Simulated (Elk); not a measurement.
**RbH in Elk: the effect of functional**

Crystal: RbH.

```
CELL_PARAMETERS angstrom
0.00000 3.01850 3.01850
3.01850 0.00000 3.01850
3.01850 3.01850 0.00000
ATOMIC_POSITIONS crystal
Rb 0.00000 0.00000 0.00000
H 0.50000 0.50000 0.50000
```

Alike in all runs:

```yaml
Program: Elk 11.2.3 (patched build)
Task: band structure
Potentials_or_basis: APW+lo
rgkmax: 8
k_mesh: 8 × 8 × 8
Occupations: fermi-dirac, width 0.05 eV
Spin: no spin polarisation
```

| functional | gap on the mesh (eV) |
| --- | --- |
| LDA | 2.53 |
| PBEsol | 2.73 |
| TB-mBJ | ? |

What does the run with functional TB-mBJ give?

gap on the mesh 5.40 eV.

Caveats: this is a model potential without an energy functional, so only levels have meaning (some runs).

Time and hardware: 3 timed runs behind this (inputs of 2 atoms) took 17 to 45 s of wall time each, on 2 threads of Arm Neoverse V2. The hosts were shared with other jobs.
